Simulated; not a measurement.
³³S NMR of the central transition in Al2CdS4

Cell: a Materials Project structure (computed, not necessarily an observed phase) whose atoms were relaxed with PBE, the cell held.

Space group Fd-3m:1 (No. 227); a = 10.2780 Å.

```csv
site,Wyckoff,site symmetry,x,y,z
Al,16c,.-3m,0.6250,0.6250,0.1250
Cd,8b,-43m,0.2500,0.2500,0.7500
S,32e,.3m,0.6393,0.6393,0.3607
```

One atom of each set is listed; the run and its k-mesh use a cell of 14 atoms with edges of 7.27, 7.27, 7.27 Å.

The numbers come from a DFT calculation (PBE, plane waves and PAW, scalar-relativistic, 420 eV cutoff, Γ-centred 5×5×5 k-points, Fermi–Dirac smearing 0.02 eV).

³³S has I = 3/2 and Q = -69.40 mb (Pyykkö 2018); at 28.2 T its Larmor frequency is ν₀ = 92.3 MHz. Only the quadrupole interaction is simulated: positions count from each site's isotropic chemical shift, and J coupling is left out, as are shift anisotropy and dipolar coupling, which fast spinning averages.

(1) Simulate the second-order pattern (fast magic-angle spinning, Gaussian broadening 0.1 kHz) of site S (3 Al at 2.43 Å, 1 Cd at 2.48 Å).

Results:

(1) The calculation gives C_Q = -2.24 MHz and η = 0.00, so ν_Q = 1.12 MHz and the centre of gravity lies at -14.8 ppm (-1.36 kHz).

(offset (kHz), height): (-3.529, 0), (-3.390, 4), (-3.251, 6), (-3.112, 6), (-2.972, 6), (-2.833, 6), (-2.694, 7), (-2.555, 7), (-2.415, 7), (-2.276, 9), (-2.137, 79), (-1.998, 74), (-1.858, 53), (-1.719, 47), (-1.580, 44), (-1.441, 43), (-1.301, 43), (-1.162, 45), (-1.023, 47), (-0.883, 53), (-0.744, 64), (-0.605, 100), (-0.466, 85), (-0.326, 1)

An axis of threefold or higher order runs through S, so V_zz lies along it and η is zero.

Without spin–orbit coupling (the program notes it for Cd) the gradients can shift by some per cent, and by up to a factor of two, as the program warns.

The relaxation (2 steps) took 23 s of wall time (23 s of CPU time) and 0.59 GiB at its peak, on 1 thread of Arm Neoverse V2 (aarch64; 8 cores open to the job, memory cap 2.5 GiB, no GPU), a shared host with a load of 0.5 a core.
